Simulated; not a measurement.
A first try at cell relaxations under several functionals of TaN, space group P-62m, using the program's Python interface.

Script `lattice.py`:
```python
import dft as az
import numpy as np

CUTOFF = 470
MESH = (5, 5, 7)
SMEARING = "gaussian"
SIGMA = 0.1

def edges_and_angles(cell):
    cell = np.asarray(cell)
    a, b, c = np.linalg.norm(cell, axis=1)
    cosines = cell[1] @ cell[2] / (b * c), cell[0] @ cell[2] / (a * c), cell[0] @ cell[1] / (a * b)
    return (a, b, c, *np.degrees(np.arccos(cosines)))

structure = (
    az.Lattice.of((5.196, 0.0, 0.0), (-2.598, 4.499868, 0.0), (0.0, 0.0, 2.911))
    .atom("Ta", (1 / 3, 2 / 3, 0.5))
    .atom("Ta", (2 / 3, 1 / 3, 0.5))
    .atom("Ta", (0.0, 0.0, 0.0))
    .atom("N", (0.39285, 0.0, 0.0))
    .atom("N", (0.60715, 0.60715, 0.0))
    .atom("N", (0.0, 0.39285, 0.0))
)

model = (
    structure
    .basis(CUTOFF)
    .kpoints(*MESH)
    .occupations(SMEARING, width=SIGMA)
    .relax(cell=True, max_steps=30)
)

levels = [("pbesol", "none"), ("pbesol", "d3bj"), ("blyp", "d3bj")]
print("level            a       b       c    alpha   beta  gamma  V/atom  steps")
for name, dispersion in levels:
    seen = []
    run = model.functional(name, dispersion=dispersion).session().plan()
    outcome = run.execute(on_event=lambda e: seen.append(e) if e["event"] == "relax_step" else None)
    cell = outcome.lattice.cell_ang
    label = name if dispersion == "none" else f"{name}+{dispersion}"
    print("{:13s} {:7.4f} {:7.4f} {:7.4f} {:6.2f} {:6.2f} {:6.2f}".format(label, *edges_and_angles(cell)), f"{abs(np.linalg.det(cell)) / len(outcome.lattice.sites):7.3f} {len(seen):5d}")
```

`python lattice.py` gives:
```text
Traceback (most recent call last):
  File "lattice.py", line 27, in <module>
    .basis(CUTOFF)
     ^^^^^
AttributeError: 'Crystal' object has no attribute 'basis'
```

What is wrong, and how is it mended?

The fault: settings are called on the crystal, without .calculation(). The correction:

```diff
--- before
+++ after
@@ -25,3 +25,3 @@
 model = (
-    structure
+    structure.calculation()
     .basis(CUTOFF)
```

With that change:

Output of `python lattice.py`:
```text
level            a       b       c    alpha   beta  gamma  V/atom  steps
pbesol         5.1771  5.1771  2.8977  90.00  90.00 120.00  11.210     7
pbesol+d3bj    5.1418  5.1418  2.8814  90.00  90.00 120.00  10.996     7
blyp+d3bj      5.1990  5.1990  2.9078  90.00  90.00 120.00  11.344     6
```

Reading the output:
- No spin polarisation was allowed.
- BLYP and dispersion corrections can be off by several per cent in the lattices of metals, and by several GPa in the pressure at a fixed cell.
- For a metal this k-point mesh is coarse: on a finer one energies can move by several to tens of meV an atom and pressures by half a GPa or more, differences at one mesh by less.
- Spin-orbit coupling, which matters for elements this heavy, is left out.
- The starting cell is as deposited in a crystallographic database; the results hold for this polymorph, which needn't be the stable one.
- Finished in 68 s on 1 thread of Intel(R) Xeon(R) Processor @ 2.30GHz, with other jobs on the host, peak memory 0.55 GiB.
